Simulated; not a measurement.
Crystal: ZrSe3.

```
Zr Se
1.0
     5.41090    0.00000    0.00000
     0.00000    3.74880    0.00000
    -1.22942    0.00000    9.36363
Zr Se
2 6
Cartesian
  3.4459 2.8116 3.2211
  0.7356 0.9372 6.1425
  -0.4156 2.8116 7.7812
  4.5971 0.9372 1.5825
  1.9280 2.8116 7.7344
  2.2535 0.9372 1.6293
  0.7395 2.8116 4.1762
  3.4420 0.9372 5.1875
```

* Program: an electronic-structure code
* Task: relaxation of cell and atoms
* Functional: PBEsol
* Potentials or basis: built-in PAW
* Cutoff: 420 eV (not typed: the program's choice for these potentials)
* k mesh: 5 × 7 × 3
* Occupations: fermi-dirac, width 0.05 eV
* Spin: no spin polarisation

At the start: volume 23.74 Å³/atom.

Task: How do energy, volume and symmetry change on relaxing?

Result: It ends after 5 steps and the volume is 23.44 Å³/atom (-1.3 %); space group P2_1/m (No. 11, to 0.05 Å).

Step by step:
```
step  energy change (eV)  largest force (eV/Å)  volume (Å³)
   1              0.0000                0.2733       189.94
   2             -0.0245                0.0793       187.46
   3             -0.0272                0.0285       187.51
   4             -0.0276                0.0058       187.54
   5             -0.0273                0.0058       187.54
```

Final structure:
```cif
data_structure
_symmetry_space_group_name_H-M 'P 1'
_symmetry_Int_Tables_number 1
_cell_length_a 5.3338
_cell_length_b 3.7250
_cell_length_c 9.5163
_cell_angle_alpha 90.000
_cell_angle_beta 97.293
_cell_angle_gamma 90.000
_cell_volume 187.54
loop_
_atom_site_label
_atom_site_type_symbol
_atom_site_fract_x
_atom_site_fract_y
_atom_site_fract_z
_atom_site_occupancy
Zr1 Zr 0.71456 0.75000 0.34337 1
Zr2 Zr 0.28544 0.25000 0.65663 1
Se1 Se 0.10498 0.75000 0.82904 1
Se2 Se 0.89502 0.25000 0.17096 1
Se3 Se 0.54958 0.75000 0.82400 1
Se4 Se 0.45042 0.25000 0.17600 1
Se5 Se 0.23732 0.75000 0.44563 1
Se6 Se 0.76268 0.25000 0.55437 1
```

Caveat: the plane-wave basis is chosen anew once the cell has moved, so the energies of steps on either side of that aren't comparable; this functional lacks dispersion, which binds the layers, so the pressure and a relaxed spacing across them are unreliable; the PAW data sets come from PBE, with cores solved anew for the run's functional, which leaves a small shift of forces and pressure.

Time and hardware: the PBEsol cell relaxation behind this (8 atoms in its input) took 43 s (wall time) on 4 threads of Arm Neoverse V2, with a peak memory of 0.82 GiB. Launch command: `dft run input.yaml --threads 4 --pin off --max-ram 11264MiB --backend cpu --events-out ev --progress --plain --runs-dir out`. The host was shared with other jobs. The program was a development build.
